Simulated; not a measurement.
This script for an equation of state with a fit of LiAu, space group Pm-3m with the program, Python API holds a mistake.

`run_eos.py`:
```python
'''Bulk modulus of LiAu from an E(V) curve.'''

import warnings

import dft as az
import numpy as np
from scipy.optimize import curve_fit

vectors0 = np.array([
    [3.08395, 0.0, 0.0],
    [0.0, 3.08395, 0.0],
    [0.0, 0.0, 3.08395],
])
sites = [
    ('Li', (0.0, 0.0, 0.0)),
    ('Au', (0.5, 0.5, 0.5)),
]


def make_crystal(cell):
    crystal = az.Crystal(lattice=az.Lattice.of(cell))
    for symbol, position in sites:
        crystal = crystal.atom(symbol, position)
    return crystal

def vinet(v, e0, v0, b0, b1):
    eta = (v / v0) ** (1 / 3)
    return e0 + 2 * b0 * v0 / (b1 - 1) ** 2 * (2 - (5 + 3 * b1 * (eta - 1) - 3 * eta) * np.exp(-1.5 * (b1 - 1) * (eta - 1)))


def main() -> None:
    warnings.simplefilter('ignore', az.DeckWarning)

    # scale the volume, keep shape and fractions
    volumes, energies = [], []
    for scale in np.linspace(0.9, 1.1, 9):
        cell = vectors0 * scale ** (1 / 3)
        job = (
            make_crystal(cell).calculation()
            .functional('pbe')
            .pseudopotentials('paw')
            .basis(38 * az.Ry)
            .occupations('fixed')
            .scf(max_iterations=90)
            .kpoints(8, 8, 8)
        )
        data = job.run(threads=1, backend='cpu').report
        volumes.append(abs(np.linalg.det(cell)) / len(sites))
        energies.append(data['free_energy_ev'] / len(sites))
        print(f'V = {volumes[-1]:8.4f} A^3/atom  F = {energies[-1]:.5f} eV/atom')

    guess = (min(energies), volumes[int(np.argmin(energies))], 0.5, 4.5)
    (e0, v0, b0, b1), _ = curve_fit(vinet, np.array(volumes), np.array(energies), p0=guess, maxfev=20000)
    print(f'Vinet fit: V0 = {v0:.4f} A^3/atom, B0 = {160.21766 * b0:.1f} GPa, B1 = {b1:.2f}')
    print('largest residual', round(1000 * float(np.abs(vinet(np.array(volumes), e0, v0, b0, b1) - energies).max()), 3), 'meV/atom')


if __name__ == '__main__':
    main()
```

`python run_eos.py` gives:
```text
RunWarning: iter 1: σ=0 fill of 11 bands saw a band overlap (occupied 19.5995 eV > unoccupied 13.8943 eV) — on an unconverged iterate often a transient of an unconverged empty band; one that stands at the close is told there (band_overlap_at_count); if the run fails to converge, the spectrum is likely genuinely metallic at σ=0 — use a smearing of finite width or the tetrahedron method (which not every kind of run takes: see the entry of scf.occupations.method in the input reference), with at least one empty band (raise scf.n_extra_bands, or leave it out; where the count is already the smallest k-point's plane-wave count, raise basis.ecutwfc first)
Traceback (most recent call last):
  File "run_eos.py", line 59, in <module>
    main()
    ~~~~^^
  File "run_eos.py", line 47, in main
    data = job.run(threads=1, backend='cpu').report
           ~~~~~~~^^^^^^^^^^^^^^^^^^^^^^^^^^
  ...
dft.NonConvergedError: did not converge after 90 iterations: dr2 = 1.46e-3 (threshold 1.00e-7), under the density mixer `msr1`, which `scf.mixing.algorithm: auto` chose by the deck's other keys (type `scf.mixing.algorithm: msr1` to keep it); at k-index 30, counted from 0 in this SCF's own list of k-points, the highest band that the last eigensolve's fill by count filled, 16.912352 eV, and the lowest that it left empty, 16.912352 eV, lay 1.197e-12 eV apart, the closest at any k-point: where those lie closer than the levels still move from one iteration to the next, and no symmetry of the run holds them equal, such a fill need not settle, and opposed starting moments at zero total moment, or else a narrow smearing, may settle it (`scf.occupations.method`, Limitations, in the input reference); raise `scf.max_iter`, which need not help a stalled SCF, or adjust the mixing (`scf.mixing`) or, under a smearing, its width (`scf.occupations.width`, in either direction: another width is another result); this SCF holds its density and magnetisation to the symmetry operations that it keeps, and cannot end on a state that breaks one of them: if the state sought breaks one, re-run with [...]
```
(Warnings from the package without file and line, shortened; library frames cut from the traceback.)

Why does it end like this?

The fault: fixed occupations, though the bands overlap at this level of theory. The cap on steps that the faulty run carried goes too. Mended:

```diff
--- before
+++ after
@@ -42,4 +42,3 @@
             .basis(38 * az.Ry)
-            .occupations('fixed')
-            .scf(max_iterations=90)
+            .occupations('fermi_dirac')
             .kpoints(8, 8, 8)
```

The mended script runs so:

```console
$ python run_eos.py
V =  13.1988 A^3/atom  F = -6677.48803 eV/atom
V =  13.5654 A^3/atom  F = -6677.51303 eV/atom
V =  13.9321 A^3/atom  F = -6677.53163 eV/atom
V =  14.2987 A^3/atom  F = -6677.54470 eV/atom
V =  14.6653 A^3/atom  F = -6677.55302 eV/atom
V =  15.0320 A^3/atom  F = -6677.55725 eV/atom
V =  15.3986 A^3/atom  F = -6677.55799 eV/atom
V =  15.7652 A^3/atom  F = -6677.55575 eV/atom
V =  16.1319 A^3/atom  F = -6677.55096 eV/atom
Vinet fit: V0 = 15.2994 A^3/atom, B0 = 56.8 GPa, B1 = 5.50
largest residual 0.014 meV/atom
```

Absolute energies stand on the zero of these potentials, so only differences at equal settings mean something. The mesh is modest for a metal, so energies can be off by several to tens of meV an atom and pressures by half a GPa or more; differences at equal mesh fare better. Spin-orbit coupling, which matters for elements this heavy, is left out. The structure comes from a database of computed cells and needn't be a stable or known phase. Cost: about 4 core-seconds.

(Lines on the test bed's own set-up are left out of the output.)
